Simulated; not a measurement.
## Al2Au: the effect of functional

Crystal: Al2Au.

```
Au Al
1.0
     0.00000    2.97987    2.97987
     2.97987    0.00000    2.97987
     2.97987    2.97987    0.00000
Au Al
1 2
Direct
  0.00000 0.00000 0.00000
  0.75000 0.75000 0.75000
  0.25000 0.25000 0.25000
```

The cell isn't the ideal one: volume scaled by 0.98.

Alike in all runs:

| Item | Value |
| --- | --- |
| Program | unnamed code |
| Task | single point |
| Potentials or basis | all-electron LAPW, scalar-relativistic |
| Cutoff | 232 eV (chosen from the basis error) |
| Basis error allowed | 0.002 eV/atom |
| k mesh | 8 × 8 × 8 |
| Occupations | fermi-dirac, width 0.05 eV |
| Spin | no spin polarisation |

```csv
functional,pressure (GPa)
LDA,-0.3
PBEsol,2.5
r2SCAN,?
```

Q: What does the run with functional r2SCAN give?

A: Pressure 3.1 GPa.

Wall time of the runs with 3 atoms in the input: r2SCAN single point, 17 s; LDA single point, 17 s; PBEsol single point, 18 s. They ran on 2 threads of AMD EPYC 7571. This isn't a like-for-like benchmark. The hosts were shared with other jobs. The program was a development build.
